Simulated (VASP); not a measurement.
## CaF2: equation of state with PBE

The system is CaF2.

```
Ca F
1.0
     3.74957    0.00000    0.00000
     0.00000    3.74957    0.00000
     0.00000    0.00000    3.02289
Ca F
1 2
Cartesian
  0.0000 0.0000 1.5114
  1.8748 0.0000 0.0000
  0.0000 1.8748 0.0000
```

The cell comes from a database or a generator and needn't be the stable form of this composition.

```yaml
Program: VASP 6.6.1
Task: equation of state
Functional: PBE
Potentials_or_basis: VASP PAW PBE potentials, release 64 (Ca_sv, F)
Cutoff: 520 eV
k_mesh: 7 × 7 × 9
Occupations: fermi-dirac, width 0.05 eV
Spin: no spin polarisation
Further_INCAR_settings: ALGO = Normal; EDIFF = 1e-07; NBANDS = 19
```

The equilibrium volume is 14.23 Å³/atom and the bulk modulus at fixed shape and positions is 75 GPa. The pressure derivative of the bulk modulus is 4.6.

Energy against volume, from the lowest point:
```tsv
volume (Å³/atom)	energy (meV/atom)
13.317	15.38
13.600	6.99
13.883	1.98
14.167	0.00
14.450	0.74
14.733	3.88
15.017	9.20
```

All runs of the series together: 3.1 min on 1 thread of Intel(R) Xeon(R) Platinum 8488C (Sapphire Rapids), with other jobs on the host.

Caveat: the cell was scaled at fixed shape and fractional positions, which overstates the stiffness of a crystal with free parameters, most of all of layers and chains.
